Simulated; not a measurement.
# Defect calculation, host CdTe

The calculation used DFT PBE, scalar-relativistic, plane waves, PAW. (420 eV cutoff, 3×3×3 k-mesh, Gaussian smearing of 0.01 eV, collinear spin in charge 0 alone)

Host crystal, relaxed:

```cif
data_structure
_symmetry_space_group_name_H-M 'P 1'
_symmetry_Int_Tables_number 1
_cell_length_a 4.6805
_cell_length_b 4.6805
_cell_length_c 4.6805
_cell_angle_alpha 60.000
_cell_angle_beta 60.000
_cell_angle_gamma 60.000
_cell_volume 72.51
loop_
_atom_site_label
_atom_site_type_symbol
_atom_site_fract_x
_atom_site_fract_y
_atom_site_fract_z
_atom_site_occupancy
Cd1 Cd 0.00000 0.00000 0.00000 1
Te1 Te 0.75000 0.75000 0.75000 1
```

Supercell of 16 atoms, rows in host cell vectors: 0 -2 2; 0 0 2; -2 0 2. Atoms relax at the host's cell from a start displaced at random by 0.06 Å near the defect, so other minima may exist. The cell is small, so energies carry finite-size errors of tenths of an eV. The host's Kohn–Sham gap is 0.58 eV. Atoms are taken from and returned to the elements' standard states. Charged cells are corrected for image charges with the computed static dielectric tensor (mean 12.6) and aligned with the host's potential at far atoms (alignment terms reach 0.40 eV; the program doubts the alignment in some charges, where it is up to 0.40 eV). No band-filling term is added, and the Fermi level counts from the host's valence band top.

Spin-orbit coupling is left out, which matters for the bands and energies of heavy elements.

The defect is a foreign atom on a Cd site at (0.000, 0.000, 0.000) of the host cell.

```tsv
charge	E_f at the valence band top (eV)	over the neutral state (eV)	moment (μB)	largest move (Å)	atoms near the site
0	0.44	0.00	0.41	0.09	4 Te at 2.94 Å
-1	0.56	0.11	0.00	0.08	1 Te at 2.89 Å, 3 Te at 2.90 Å
```

Among the charges computed the stable one is 0 at the valence band top, changing to -1 at 0.11 eV. In charge 0 the cell has partly filled bands: a level of the defect may be part filled, the carrier may sit in the host's bands, or levels may cross between the k points, so transitions that involve it are doubtful. Without the alignment that the program doubts, the level (0/-1) would lie at -0.29 eV, outside the gap, so these runs don't decide whether the defect changes charge there. Fractional moments come from partly filled bands of the small cell.

Task: Which element is it? Judge by the nearest distance in charge 0 and covalent radii.
A. F
B. Ga
C. Na
D. Rb
E. Ge

Result: C. The nearest neighbour is Te at 2.94 Å, and the summed covalent radii with Te are 1.95 Å for F, 2.60 Å for Ga, 2.58 Å for Ge, 3.04 Å for Na, 3.58 Å for Rb, so Na fits best. Bonds can miss such sums by a tenth of an ångström or more.

Cost: 3 runs of about 48 core-minutes in all, on Intel Xeon Processor @ 2.70GHz (shared hosts).